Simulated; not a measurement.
## HgS: the effect of target pressure

Crystal: HgS.

```
Hg S
1.0
     0.00000    2.92585    2.92585
     2.92585    0.00000    2.92585
     2.92585    2.92585    0.00000
Hg S
1 1
Direct
  0.00000 0.00000 0.00000
  0.75000 0.75000 0.75000
```

Measurements of this composition are mostly on another form, of space group No. 152.

Alike in all runs:

| Quantity | Value |
| --- | --- |
| Program | unnamed code |
| Task | relaxation of cell and atoms |
| Functional | PBEsol |
| Potentials or basis | all-electron LAPW, scalar-relativistic |
| Basis error allowed | 0.001 eV/atom |
| k mesh | 8 × 8 × 8 |
| Occupations | fermi-dirac, width 0.05 eV |
| Spin | no spin polarisation |

Each run relaxes the cell or the atoms first.

```csv
target pressure,relaxed volume (Å³/atom)
0 GPa,25.38
5 GPa,?
10 GPa,22.44
20 GPa,20.73
30 GPa,19.52
```

Problem. What does the run with target pressure 5 GPa give?

Solution. Relaxed volume 23.66 Å³/atom.

Worked out: In Murnaghan's law V^(-B') rises as a straight line in P. The other rows fit best with B' = 4.3, V0 = 25.38 Å³/atom and B0 = 62 GPa, which gives 23.68 Å³/atom at 5 GPa, against the run's 23.66.

Caveats: the volume moved by over 15 % (some runs).

Cost: 5 timed runs behind this (PBEsol cell relaxation; inputs of 2 atoms) took 38 to 79 s of wall time each (median 70 s), on one thread of Arm Neoverse V1. Launch command: `dft run input.yaml --threads 1 --pin off --max-ram 3072MiB --backend cpu --events-out ev --progress --plain --runs-dir out`. The hosts were shared, and the program was a development build.
